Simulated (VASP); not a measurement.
**IrO2: optical spectrum with PBEsol**

Crystal: IrO2.

```
Ir O
1.0
     4.90337    0.00000    0.00000
     0.00000    4.90337    0.00000
     0.00000    0.00000    4.90337
Ir O
4 8
Direct
  0.00000 0.00000 0.00000
  0.00000 0.50000 0.50000
  0.50000 0.00000 0.50000
  0.50000 0.50000 0.00000
  0.34987 0.34987 0.34987
  0.65013 0.84987 0.15013
  0.15013 0.65013 0.84987
  0.84987 0.15013 0.65013
  0.65013 0.65013 0.65013
  0.34987 0.15013 0.84987
  0.84987 0.34987 0.15013
  0.15013 0.84987 0.34987
```

Measurements of this composition are mostly on another form, of space group No. 136.

```
Program                : VASP 6.6.1
Task                   : optical spectrum
Functional             : PBEsol
Potentials or basis    : VASP PAW PBE potentials, release 64 (Ir, O)
Cutoff                 : 520 eV
k mesh                 : 5 × 5 × 5
Occupations            : gaussian, width 0.02 eV
Spin                   : no spin polarisation
Further INCAR settings : ALGO = Fast; EDIFF = 1e-06; NBANDS = 66
```

| Quantity | Value |
| --- | --- |
| Pressure | -5.4 GPa |
| Largest force | 0.049 eV/Å |
| Band gap on the k mesh | none (metal or under the smearing width) |

Forces on the atoms (eV/Å):
```
Ir   0.000  0.000  0.000
Ir   0.000  0.000  0.000
Ir   0.000  0.000  0.000
Ir   0.000  0.000  0.000
O   -0.028 -0.028 -0.028
O    0.028 -0.028  0.028
O    0.028  0.028 -0.028
O   -0.028  0.028  0.028
O    0.028  0.028  0.028
O   -0.028  0.028 -0.028
O   -0.028 -0.028  0.028
O    0.028 -0.028 -0.028
```

Levels at points of the mesh, in eV from the Fermi level:
```tsv
k point	band 40	band 41	band 42	band 43	band 44	band 45
(0.00, 0.00, 0.00)	-1.94	-1.29	0.09	0.09	0.09	1.09
```

Dielectric function (mean over the directions given):
| energy (eV) | real part | imaginary part |
| --- | --- | --- |
| 0.26 | -61.04 | 95.09 |
| 0.71 | -4.65 | 8.03 |
| 1.24 | 5.65 | 8.63 |
| 1.76 | 4.29 | 6.56 |
| 2.21 | 6.28 | 5.53 |
| 2.74 | 7.30 | 4.98 |
| 3.27 | 9.08 | 6.41 |
| 3.79 | 4.89 | 9.02 |
| 4.24 | 2.39 | 6.89 |
| 4.77 | 4.64 | 7.06 |
| 5.30 | 4.80 | 8.26 |
| 5.74 | 2.38 | 9.82 |
| 6.27 | 0.72 | 9.60 |
| 6.80 | -0.52 | 6.90 |
| 7.32 | -0.60 | 5.64 |
| 7.77 | -0.98 | 5.02 |
| 8.30 | -1.63 | 3.66 |
| 8.83 | -0.52 | 3.07 |
| 9.27 | -0.39 | 3.03 |
| 9.80 | -0.63 | 2.69 |
| 10.33 | -0.16 | 2.68 |
| 10.85 | 0.13 | 2.46 |
| 11.30 | 0.41 | 2.41 |
| 11.83 | 0.77 | 3.03 |
| 12.36 | 0.23 | 3.27 |
| 12.80 | 0.24 | 3.10 |
| 13.33 | 0.07 | 2.83 |
| 13.86 | -0.37 | 3.01 |
| 14.38 | -0.35 | 2.85 |
| 14.83 | -0.85 | 3.12 |
| 15.36 | -1.11 | 2.27 |
| 15.89 | -0.92 | 2.00 |
| 16.33 | -0.84 | 1.69 |
| 16.86 | -0.90 | 1.64 |
| 17.39 | -1.00 | 1.48 |
| 17.91 | -0.89 | 1.11 |
| 18.36 | -0.70 | 0.92 |
| 18.89 | -0.74 | 0.95 |
| 19.42 | -0.70 | 0.99 |
| 19.94 | -0.83 | 0.73 |

Wall time 40 s on 1 thread of Intel(R) Xeon(R) 6975P-C (Granite Rapids), on a shared host, peak memory 0.31 GiB.

Caveat: spectra need much finer meshes, so this one isn't converged; independent-particle spectra lack excitons; the intraband (Drude) part of a metal's response may be missing; the PAW data sets were made with another functional, which shifts forces and pressure a little. Spin-orbit coupling is left out, which matters for the levels of Ir.
